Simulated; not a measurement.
Relaxing GeBr2

Theory: DFT PBE, scalar-relativistic, plane waves, PAW. Settings: 420 eV cutoff, 9×9×4 k-mesh, Gaussian smearing of 0.02 eV, no spin polarisation.

What was changed in SnBr2: Sn → Ge on all its sites, cell and atoms relaxed.

Input:

```yaml
crystal:
  lattice:
    - [4.2476324164, 0.0, 0.0]
    - [-2.1238162082, 3.6785575786, 0.0]
    - [0.0, 0.0, 6.910325359]
  atoms:
    - { symbol: Ge, position: [0.0, 0.0, 0.5] }
    - { symbol: Br, position: [0.6666666667, 0.3333333333, 0.268210217] }
    - { symbol: Br, position: [0.3333333333, 0.6666666667, 0.731789783] }
basis:
  ecutwfc: 420
kpoints:
  mp_grid: { grid: [9, 9, 4] }
hamiltonian:
  xc: pbe
scf:
  occupations: { method: gaussian, width: 0.02 }
output:
  forces: true
  stress: true
  eigenvalues: true
relax:
  adjacent_minimum: "off"
  f_tol: 0.01
  max_steps: 60
  cell: { stress_tol: 0.1 }
```

F is the free energy. Steps run on the plane waves of an earlier cell, but the last one, and at times one on the way, on a freshly chosen basis, so a repeated geometry can differ a little in energy.

Steps:

| step | F − F(1) (eV) | largest force component (eV/Å) | V (Å³/atom) | P (GPa) |
| --- | --- | --- | --- | --- |
| 1 | 0.0000 | 0.327 | 35.992 | -2.17 |
| 2 | -0.0635 | 0.084 | 34.366 | -0.14 |
| 3 | -0.0737 | 0.006 | 33.247 | 0.09 |
| 4 | -0.0739 | 0.001 | 33.380 | 0.04 |
| 5 | -0.0747 | 0.003 | 33.884 | 0.01 |
| 6 | -0.0750 | 0.002 | 34.431 | 0.01 |
| 7 | -0.0749 | 0.001 | 34.618 | 0.01 |
| 8 | -0.0746 | 0.001 | 34.618 | 0.01 |

Relaxed structure:

```xyz
3
Lattice="4.0701 0.0000 0.0000 -2.0351 3.5248 0.0000 0.0000 0.0000 7.2390" Properties=species:S:1:pos:R:3 pbc="T T T"
Ge    0.0000    0.0000    3.6195
Br    2.0351    1.1749    2.0142
Br    0.0000    2.3499    5.2249
```

It takes space group P-3m1 (No. 164, trigonal). The conventional cell has a = 4.070 Å, b = 4.070 Å, c = 7.239 Å, α = 90.00°, β = 90.00°, γ = 120.00°. Ge (site symmetry -3m) has 6 Br at 2.85 Å as nearest neighbours. Around Br (site symmetry 3m) lie 3 Ge at 2.85 Å.

The run converged. The run took roughly 28 core-seconds.